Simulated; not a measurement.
Crystal: FePSe3.

```
CELL_PARAMETERS angstrom
3.08310 1.78003 6.34607
-3.08310 1.78003 6.34607
0.00000 -3.56005 6.34607
ATOMIC_POSITIONS crystal
Se 0.56913 0.20140 0.95424
Se 0.95424 0.56913 0.20140
Se 0.20140 0.95424 0.56913
Se 0.43087 0.79860 0.04576
Se 0.04576 0.43087 0.79860
Se 0.79860 0.04576 0.43087
Fe 0.83549 0.83549 0.83549
Fe 0.16451 0.16451 0.16451
P 0.55702 0.55702 0.55702
P 0.44298 0.44298 0.44298
```

The cell is a database's computed one.

Alike in all runs: program unnamed; functional PBEsol; potentials or basis built-in PAW; cutoff 420 eV (not typed: the program's choice for these potentials); k mesh 5 × 5 × 5; occupations fermi-dirac, width 0.05 eV.

Only the start or the spin constraint differs. Which run ends lowest in energy?
A. collinear spin, ferromagnetic start of up to 3 μB; fixed moment 6
B. collinear spin, ferromagnetic start of up to 0.75 μB; fixed moment 1.5
C. collinear spin, ferromagnetic start of up to 1.5 μB; fixed moment 3
D. collinear spin, ferromagnetic start of up to 3.75 μB; fixed moment 7.5
E. collinear spin, program default start; fixed moment 0
F. collinear spin, ferromagnetic start of up to 2.25 μB; fixed moment 4.5

E.

| start | free energy over the lowest (meV/atom) | net moment (μB) | site or absolute moments (μB) | gap |
| --- | --- | --- | --- | --- |
| collinear spin, ferromagnetic start of up to 3 μB; fixed moment 6 | 134.0 | 6.00 | Se +0.07; Fe +2.37; P +0.04 | - |
| collinear spin, program default start; fixed moment 0 | 0.0 | 0.00 | - | - |
| collinear spin, ferromagnetic start of up to 1.5 μB; fixed moment 3 | 42.2 | 3.00 | Se +0.03; Fe +1.18; P +0.04 | - |
| collinear spin, ferromagnetic start of up to 0.75 μB; fixed moment 1.5 | 7.5 | 1.50 | Se +0.03; Fe +0.53; P +0.03 | - |
| collinear spin, ferromagnetic start of up to 2.25 μB; fixed moment 4.5 | 85.7 | 4.50 | Se +0.04; Fe +1.82; P +0.04 | - |
| collinear spin, ferromagnetic start of up to 6 μB; fixed moment 12 | 554.4 | 12.00 | Se +0.35; Fe +3.43; P +0.22 | - |
| collinear spin, ferromagnetic start of up to 3.75 μB; fixed moment 7.5 | 193.9 | 7.50 | Se +0.12; Fe +2.80; P +0.06 | - |
| collinear spin, ferromagnetic start of up to 4.5 μB; fixed moment 9 | 278.1 | 9.00 | Se +0.18; Fe +3.12; P +0.09 | - |

All polarised runs hold their moment fixed, so the table maps the energy against it. A still lower state may exist.

Caveats: the total moment is fixed, so each spin has its own Fermi level; forces of over 1 eV/Å show positions far from the minimum, so gaps and moduli don't describe the material at rest (some runs).

Timing: 8 timed runs behind this (PBEsol single point; inputs of 10 atoms) took 20 to 49 s of wall time each (median 32 s), on 4 threads of Arm Neoverse V1. Launch command: `dft run input.yaml --threads 4 --pin off --max-ram 11264MiB --backend cpu --events-out ev --progress --plain --runs-dir out`. The hosts were shared, and the program was a development build.
